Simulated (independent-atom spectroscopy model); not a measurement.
## Electron backscattering and penetration of Cs₂SnBr₆

Material: Cs₂SnBr₆, density 4.328 g/cm³ (from a DFT-relaxed cell). Monte Carlo simulation with 6000 electron tracks, free-atom Dirac elastic cross sections and the Joy-Luo stopping power; no straggling, secondaries or channelling.

Input settings:

```yaml
task: "sem"
elements: ["Cs", "Sn", "Br"]
counts: [2, 1, 6]
density: 4.328   # g/cm^3
beam_energy: [2, 15, 20]   # keV
tilt: 0   # deg
```

Beam tilt 0° from the normal.

```tsv
beam (keV)	backscatter coefficient	mean exit energy / beam energy	depth holding 99 % of tracks (nm)	median deposition depth (nm)	radius holding 90 % of exits (nm)
2	0.36	0.72	71	20	32
15	0.37	0.73	1400	420	740
20	0.38	0.72	2200	640	1200
```

Run: 1.0 s of CPU time on 1 thread of Intel(R) Xeon(R) Processor @ 2.60GHz (shared host), peak memory 0.87 GiB.
